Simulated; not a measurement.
The system is CdTe.

```
Te Cd
1.0
     4.63327    0.00000    0.00000
    -2.31663    4.01253    0.00000
     0.00000    0.00000    7.60243
Te Cd
2 2
Direct
  0.66667 0.33333 0.87464
  0.33333 0.66667 0.37464
  0.66667 0.33333 0.50036
  0.33333 0.66667 0.00036
```

Measurements of this composition are mostly on another form, of space group No. 216.

Program: an electronic-structure code. Alike in all runs: task band structure; potentials or basis all-electron LAPW, scalar-relativistic; no spin polarisation; cell as given; k mesh 7 × 7 × 4; smearing fermi-dirac 0.05 eV; basis error allowed 0.002 eV/atom.

Order these runs on this cell by their band gap on the k mesh, lowest first.
A. level PBEsol; cutoff (eV) 227
B. level LDA; cutoff (eV) 227
C. level r2SCAN; cutoff (eV) 226

B (0.43 eV), A (0.59 eV), C (1.21 eV).

Caveats: spin-orbit coupling is left out, which moves the levels of the heavy elements.

Wall-clock times with 4 atoms in the input: LDA band structure, 48 s; PBEsol band structure, 49 s; r2SCAN band structure, 55 s. They ran on 2 threads of Arm Neoverse V1. Each time covers all that its run computed. The hosts were shared, so the times are rough. The program was a development build.
